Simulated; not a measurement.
An 8-atom cell of InF₃ started from a crystallographic database, relaxed with r2SCAN: 4 runs, each a calculation of independent-particle optics. It is trigonal, R-3c (No. 167); a = 5.297 Å, c = 14.601 Å in the conventional setting, 14.78 Å³ an atom. In is surrounded by 6 F at 2.08 Å; F is surrounded by 2 In at 2.08 Å. The values are computed, spin-unpolarised, and not measurements.

```xyz
8
Lattice="2.6485 1.5291 4.8670 -2.6485 1.5291 4.8670 0.0000 -3.0583 4.8670" Properties=species:S:1:pos:R:3 pbc="T T T"
In    0.0000    0.0000    0.0000
In    0.0000    0.0000    7.3005
F     0.7041    1.5291    8.5172
F    -1.6763   -0.1548    8.5172
F     0.9722   -1.3743    8.5172
F    -0.7041   -1.5291    6.0837
F     1.6763    0.1548    6.0837
F    -0.9722    1.3743    6.0837
```

On meshes this coarse, single peaks can be features of the mesh. No local fields, no excitons; the zone sum runs over the cells of the mesh, and ε∞ includes the bands left out of the spectrum. Up to four peaks are listed, those above 15 % of the tallest and inside the complete range; the four can differ from row to row. Rows marked drawn have settings drawn at random (some not listed).

```
functional  k mesh  broadening (eV)    scissors (eV)  range (eV)  settings  direct gap on the mesh before scissors (eV)  ε∞ xx  ε∞ yy  ε∞ zz  complete up to (eV)  tallest peaks of mean ε₂ (eV)
       PBE   4×4×4              0.1             0.00        0–19    chosen                                         4.39   2.43   2.43   2.44                 19.0         8.00 11.20 12.00 17.55
    r2SCAN   4×4×4              0.1             0.00        0–19    chosen                                         5.18   2.25   2.25   2.26                 19.0         8.80 12.10 17.50 18.55
       PBE   4×4×4              0.1  2.08 (to HSE06)        0–19    chosen                                         4.39   2.23   2.23   2.24                 19.0        10.10 13.30 14.05 18.70
       PBE   4×4×4             0.03             2.50      0.5–30     drawn                                         4.39   2.19   2.19   2.21                 30.0        10.40 13.60 19.60 20.00
```

The fundamental gap is indirect (4.33 eV with PBE on 4×4×4); the table holds the direct one. The two differ by only 0.05 eV.

Spin-orbit coupling is left out, which matters wherever the heavy atoms make up the band edges.

Time and hardware: 4 timed runs behind this (inputs of 8 atoms) took 42 to 73 s of wall time each, on 4 threads of Arm Neoverse N1. Launch command: `dft run input.yaml --threads 4 --pin off --max-ram 5529MiB --backend cpu --events-out ev --progress --plain --runs-dir out`. The hosts were shared, and the program was a development build.
